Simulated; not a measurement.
The calculation used DFT PBE, scalar-relativistic, plane waves, PAW.

Cutoff 420 eV; k points 10×10×8 on the computed 3-atom cell (Γ-centred); Gaussian smearing, width 0.10 eV; no spin polarisation.

Structure with the computed forces (eV/Å) in the last three columns:

```xyz
3
Lattice="4.4066 0.0230 0.0347 -2.1834 3.8731 -0.0294 0.0421 -0.0169 5.3807" Properties=species:S:1:pos:R:3:forces:R:3 pbc="T T T" pressure_GPa=-3.12
Ba   -0.0700   -0.0071   -0.0086    0.1810    0.0320    0.0170
Al    2.2915    1.4083    2.7263   -0.5280   -1.1460   -0.0140
Si    0.0438    2.4780    2.6683    0.3480    1.1140   -0.0030
```

Stress tensor (GPa, compression positive):

```
-1.56 -0.12 -0.34
-0.12 -4.46  0.15
-0.34  0.15 -3.34
```

The PBE single point behind this (3 atoms in its input) took 97 s (wall time) on one thread (processor not recorded). The program was a development build.
